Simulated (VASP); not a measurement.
# Ta2C (P-3m1) in VASP: a series of runs

Aim: see how the results for Ta2C move with the level of theory and the settings. Levels: PBE, r2SCAN. Tasks: single point, relaxation of cell and atoms.

Program: VASP 6.6.1. These are calculated values, not measurements. Logs are shortened: lines on timing, memory, paths and dates and some standing lists are left out, and cuts for length are marked.

### Step 1. The crystal as given

Symmetry: P-3m1, No. 164, trigonal system. Conventional cell: a = 3.106 Å, b = 3.106 Å, c = 4.946 Å, α = 90.00°, β = 90.00°, γ = 120.00°. Around Ta (site symmetry 3m) lie 3 C at 2.18 Å. Around C (site symmetry -3m) lie 6 Ta at 2.18 Å.

### Step 2. Single point, PBE

File INCAR:

```
SYSTEM = Ta2C
PREC = Accurate ; ENCUT = 450
EDIFF = 1E-6 ; ISMEAR = 0
SIGMA = 0.02 ; LREAL = .FALSE.
LASPH = .TRUE. ; NELM = 80
ALGO = Normal ; ISIF = 2
LWAVE = .FALSE. ; LCHARG = .FALSE.
GGA = PE ; NBANDS = 22
```

File KPOINTS:

```
regular mesh
0
G
  4 4 2
  0 0 0
```

File POSCAR:

```
Ta2C
1.0
    3.1059000000      0.0000000000      0.0000000000
   -1.5529500000      2.6897883016      0.0000000000
    0.0000000000      0.0000000000      4.9464000000
Ta C
2 1
Direct
    0.6666666667      0.3333333333      0.7479900000
    0.3333333333      0.6666666667      0.2520100000
    0.0000000000      0.0000000000      0.0000000000
```

Potentials or basis: VASP PAW PBE potentials, release 64 (Ta_sv_GW, C_GW).

Command:

```sh
cat potpaw_PBE.64/Ta_sv_GW/POTCAR potpaw_PBE.64/C_GW/POTCAR > POTCAR
mpirun -np 1 vasp_std > vasp.out
```

OUTCAR:

```text
SYSTEM = Ta2C
   PREC = Accurate
   ENCUT = 450
   EDIFF = 1E-6
   ISMEAR = 0
   LREAL = .FALSE.
   LASPH = .TRUE.
   NELM = 80
   ISIF = 2
   GGA = PE

 ion  position               nearest neighbor table
   1  0.667  0.333  0.748-   3 2.18   3 2.18   3 2.18   2 3.04   2 3.04   2 3.04   2 3.07   2 3.07
                             2 3.07
   2  0.333  0.667  0.252-   3 2.18   3 2.18   3 2.18   1 3.04   1 3.04   1 3.04   1 3.07   1 3.07
                             1 3.07
   3  0.000  0.000  0.000-   1 2.18   2 2.18   2 2.18   1 2.18   1 2.18   2 2.18

  LATTYP: Found a hexagonal cell.
 ALAT       =     3.1059000000
 C/A-ratio  =     1.5925818603

  Lattice vectors:

 A1 = (   3.1059000000,   0.0000000000,   0.0000000000)
 A2 = (  -1.5529500000,   2.6897883016,   0.0000000000)
 A3 = (   0.0000000000,   0.0000000000,   4.9464000000)

Analysis of symmetry for initial positions (statically):
=====================================================================
 Subroutine PRICEL returns:
 Original cell was already a primitive cell.

 Routine SETGRP: Setting up the symmetry group for a
 hexagonal supercell.

 Subroutine GETGRP returns: Found 12 space group operations
 (whereof 12 operations were pure point group operations)
 out of a pool of 24 trial point group operations.

The static configuration has the point symmetry D_3d.

Analysis of symmetry for dynamics (positions and initial velocities):
=====================================================================
 Subroutine PRICEL returns:
 Original cell was already a primitive cell.

 Routine SETGRP: Setting up the symmetry group for a
 hexagonal supercell.

 Subroutine GETGRP returns: Found 12 space group operations
 (whereof 12 operations were pure point group operations)
 out of a pool of 24 trial point group operations.

The dynamic configuration has the point symmetry D_3d.

 Subroutine INISYM returns: Found 12 space group operations
 (whereof 12 operations are pure point group operations),
 and found     1 'primitive' translations

----------------------------------------------------------------------------------------

                                     Primitive cell

  volume of cell :      41.3233

  direct lattice vectors                    reciprocal lattice vectors
     3.105900000  0.000000000  0.000000000     0.321967868  0.185888235  0.000000000
    -1.552950000  2.689788302  0.000000000     0.000000000  0.371776470  0.000000000
     0.000000000  0.000000000  4.946400000     0.000000000  0.000000000  0.202167233

  length of vectors
     3.105900000  3.105900000  4.946400000     0.371776470  0.371776470  0.202167233

  position of ions in fractional coordinates (direct lattice)
     0.666666667  0.333333333  0.747990000
     0.333333333  0.666666667  0.252010000
     0.000000000  0.000000000  0.000000000

  ion indices of the primitive-cell ions
   primitive index   ion index
                 1           1
                 2           2
                 3           3

----------------------------------------------------------------------------------------

 KPOINTS: regular mesh

Automatic generation of k-mesh.
 Grid dimensions read from file:
 generate k-points for:    4    4    2

 Generating k-lattice:

  Cartesian coordinates                     Fractional coordinates (reciprocal lattice)
     0.080491967  0.046472059  0.000000000     0.250000000  0.000000000  0.000000000
     0.000000000  0.092944118  0.000000000     0.000000000  0.250000000  0.000000000
     0.000000000  0.000000000  0.101083616     0.000000000  0.000000000  0.500000000

  Length of vectors
     0.092944118  0.092944118  0.101083616

  Shift w.r.t. Gamma in fractional coordinates (k-lattice)
     0.000000000  0.000000000  0.000000000

 Subroutine IBZKPT returns following result:
 ===========================================

 Found      8 irreducible k-points:

 Following reciprocal coordinates:
            Coordinates               Weight
  0.000000  0.000000  0.000000      1.000000
  0.250000  0.000000  0.000000      6.000000
  0.500000  0.000000  0.000000      3.000000
  0.250000  0.250000  0.000000      6.000000
  0.000000  0.000000  0.500000      1.000000
  0.250000  0.000000  0.500000      6.000000
  0.500000  0.000000  0.500000      3.000000
  0.250000  0.250000  0.500000      6.000000
   k-points           NKPTS =      8   k-points in BZ     NKDIM =      8   number of bands    NBANDS=     22
   number of dos      NEDOS =    301   number of ions     NIONS =      3
   total plane-waves  NPLWV =  20736
   dimension x,y,z NGX =    24 NGY =   24 NGZ =   36
   dimension x,y,z NGXF=    48 NGYF=   48 NGZF=   72
   ions per type =               2   1
   NGX,Y,Z   is equivalent  to a cutoff of  12.85, 12.85, 12.10 a.u.
   NGXF,Y,Z  is equivalent  to a cutoff of  25.69, 25.69, 24.20 a.u.
 SYSTEM =  Ta2C
   PREC   = accura    normal or accurate (medium, high low for compatibility)
   ISTART =      0    job   : 0-new  1-cont  2-samecut
   ICHARG =      2    charge: 1-file 2-atom 10-const
   ISPIN  =      1    spin polarized calculation?
   LNONCOLLINEAR =      F non collinear calculations
   LSORBIT =      F    spin-orbit coupling
   LASPH  =      T    aspherical Exc in radial PAW
   ENCUT  =  450.0 eV  33.07 Ry    5.75 a.u.   5.37  5.37  8.56*2*pi/ulx,y,z
   NELM   =     80;   NELMIN=  2; NELMDL= -5     # of ELM steps
   EDIFF  = 0.1E-05   stopping-criterion for ELM
   LREAL  =      F    real-space projection
   EDIFFG = 0.1E-04   stopping-criterion for IOM
   NSW    =      0    number of steps for IOM
   IBRION =     -1    ionic relax: 0-MD 1-quasi-New 2-CG
   NFREE  =      0    steps in history (QN), initial steepest desc. (CG)
   ISIF   =      2    stress and relaxation
   ISYM   =      2    0-nonsym 1-usesym 2-fastsym
   POTIM  = 0.5000    time-step for ionic-motion
   TEBEG  =    0.0;   TEEND  =   0.0 temperature during run
   PSTRESS=    0.0 pullay stress
   NELECT =      30.0000    total number of electrons
   NUPDOWN=      -1.0000    fix difference up-down
   EMIN   =  10.00;   EMAX   =-10.00  energy-range for DOS
   EFERMI =   0.00;   METHOD = LEGACY
   ISMEAR =     0;   SIGMA  =   0.02  broadening in eV -4-tet -1-fermi 0-gaus
   EFERMI_NEDOS =   21; number of points for ismear=-14 and -15
   IALGO  =     38    algorithm
   IMIX   =      4    mixing-type and parameters
     AMIX     =   0.40;   BMIX     =  1.00
     AMIX_MAG =   1.60;   BMIX_MAG =  1.00
  volume/ion in A,a.u.               =      13.77        92.95
  Fermi-wavevector in a.u.,A,eV,Ry     =   1.471353  2.780455 29.454990  2.164881
  Thomas-Fermi vector in A             =   2.586499
   LORBIT       =      0    0 simple, 1 ext, 2 COOP (PROOUT), +10 PAW based schemes
   GGA     = PE    functional components
   LHFCALC =     F    Hartree Fock is set to
   AEXX    =    0.0000 exact exchange contribution
   IVDW    =     0    specifies the selected vdW correction
   LEPSILON=     F    determine dielectric tensor
   LRPA    =     F    only Hartree local field effects (RPA)
 non-spin polarized calculation
 Gauss-broadening in eV      SIGMA  =   0.02
  energy-cutoff  :      450.00
  volume of cell :       41.32
 maximum number of plane-waves:       908
 NGX is ok and might be reduce to    24
   NGX = 11   NGY = 11   NGZ = 17

 number of electron      30.0000000 magnetization

 Free energy of the ion-electron system (eV)
  ---------------------------------------------------
  ext. energy  EPLUGINS =         0.00000000
  ---------------------------------------------------
  free energy    TOTEN  =       -39.79098427 eV

  energy without entropy =      -39.79098427  energy(sigma->0) =      -39.79098427

 E-fermi :  11.1512     XC(G=0): -13.1159

 val. band max:       10.9289523089   @ k =   0.0000   0.0000   0.0000
 cond. band min:      11.4415640833   @ k =   0.0000   0.0000   0.0000
 fundamental gap:      0.5126117744
 Fermi energy:        11.1511558873

 k-point     1 :       0.0000    0.0000    0.0000
  band No.  band energies     occupation
      1     -56.9892      2.00000
      2     -56.9224      2.00000
      3     -23.9090      2.00000
      4     -23.2500      2.00000
      5     -23.2500      2.00000
      6     -23.1389      2.00000
[... 14 lines left out ...]
     21      13.7838      0.00000
     22      18.3004      0.00000

 k-point     2 :       0.2500    0.0000    0.0000
  band No.  band energies     occupation
      1     -56.9628      2.00000
      2     -56.9129      2.00000
      3     -23.7581      2.00000
      4     -23.5517      2.00000
      5     -23.4255      2.00000
      6     -23.3482      2.00000
[... 14 lines left out ...]
     21      17.0634      0.00000
     22      17.9078      0.00000

 k-point     3 :       0.5000    0.0000    0.0000
  band No.  band energies     occupation
      1     -56.9309      2.00000
      2     -56.9088      2.00000
      3     -23.8545      2.00000
      4     -23.6943      2.00000
      5     -23.5273      2.00000
      6     -23.4377      2.00000
[... 14 lines left out ...]
     21      16.2979      0.00000
     22      16.6866      0.00000

 k-point     4 :       0.2500    0.2500    0.0000
  band No.  band energies     occupation
      1     -56.9310      2.00000
      2     -56.9087      2.00000
      3     -23.7414      2.00000
      4     -23.6472      2.00000
      5     -23.5320      2.00000
      6     -23.4679      2.00000
[... 14 lines left out ...]
     21      16.6842      0.00000
     22      17.9561      0.00000

 k-point     5 :       0.0000    0.0000    0.5000
  band No.  band energies     occupation
      1     -56.9560      2.00000
      2     -56.9558      2.00000
      3     -23.5282      2.00000
      4     -23.4513      2.00000
      5     -23.1988      2.00000
      6     -23.1988      2.00000
[... 14 lines left out ...]
     21      15.2072      0.00000
     22      16.1088      0.00000

 k-point     6 :       0.2500    0.0000    0.5000
  band No.  band energies     occupation
      1     -56.9380      2.00000
      2     -56.9378      2.00000
      3     -23.6755      2.00000
      4     -23.6071      2.00000
      5     -23.2895      2.00000
      6     -23.2792      2.00000
[... 14 lines left out ...]
     21      16.5419      0.00000
     22      18.2377      0.00000

 k-point     7 :       0.5000    0.0000    0.5000
  band No.  band energies     occupation
      1     -56.9199      2.00000
      2     -56.9198      2.00000
      3     -23.8988      2.00000
      4     -23.8697      2.00000
      5     -23.3412      2.00000
      6     -23.3197      2.00000
[... 14 lines left out ...]
     21      15.9930      0.00000
     22      18.6733      0.00000

 k-point     8 :       0.2500    0.2500    0.5000
  band No.  band energies     occupation
      1     -56.9199      2.00000
      2     -56.9198      2.00000
      3     -23.7977      2.00000
      4     -23.7645      2.00000
      5     -23.5022      2.00000
      6     -23.4845      2.00000
[... 14 lines left out ...]
     21      17.2351      0.00000
     22      18.0598      0.00000

------------------------ aborting loop because EDIFF is reached ----------------------------------------

  FORCE on cell =-STRESS in cart. coord.  units (eV):
  Direction    XX          YY          ZZ          XY          YZ          ZX
  --------------------------------------------------------------------------------------
  -------------------------------------------------------------------------------------
  Total        0.2976752      0.2976752      0.7273465     -0.0000000      0.0000000      0.0000000
  in kB       11.5413992     11.5413992     28.2005204     -0.0000000      0.0000000      0.0000000
  external PRESSURE =      17.0944396 kB  Pullay stress =       0.0000000 kB

 VOLUME and BASIS-vectors are now :
 -----------------------------------------------------------------------------
  energy-cutoff  :      450.00
  volume of cell :       41.32
      direct lattice vectors                 reciprocal lattice vectors
     3.105900000  0.000000000  0.000000000     0.321967868  0.185888235  0.000000000
    -1.552950000  2.689788302  0.000000000     0.000000000  0.371776470  0.000000000
     0.000000000  0.000000000  4.946400000     0.000000000  0.000000000  0.202167233

 POSITION                                       TOTAL-FORCE (eV/Angst)
 -----------------------------------------------------------------------------------
      1.55295      0.89660      3.69986        -0.000000     -0.000000     -0.414204
     -0.00000      1.79319      1.24654         0.000000      0.000000      0.414204
      0.00000      0.00000      0.00000         0.000000      0.000000      0.000000
 -----------------------------------------------------------------------------------
    total drift:                               -0.000000      0.000000     -0.000000

  FREE ENERGIE OF THE ION-ELECTRON SYSTEM (eV)
  ---------------------------------------------------
  free  energy   TOTEN  =       -39.7909842671 eV

  energy  without entropy=      -39.7909842671  energy(sigma->0) =      -39.79098427
```

It took 9.7 s on 1 thread of Intel Xeon Platinum 8488C (Sapphire Rapids), shared host; peak memory 0.15 GiB.

What came out:

| Quantity | Value |
| --- | --- |
| Free energy | -39.7910 eV |
| Largest force | 0.414 eV/Å |
| Band gap on the k mesh | none (metal or under the smearing width) |

Forces on the atoms (eV/Å):
```
Ta   0.000  0.000 -0.414
Ta   0.000  0.000  0.414
C    0.000  0.000  0.000
```

Caveat: the k mesh is coarse (spacing up to 0.64 Å⁻¹), so the values aren't converged; the cutoff is under 1.25 times the usual one of these potentials, so pressure, stress and relaxed cells hold a basis-set (Pulay) error.

(Part 1 of 2 ends here.)
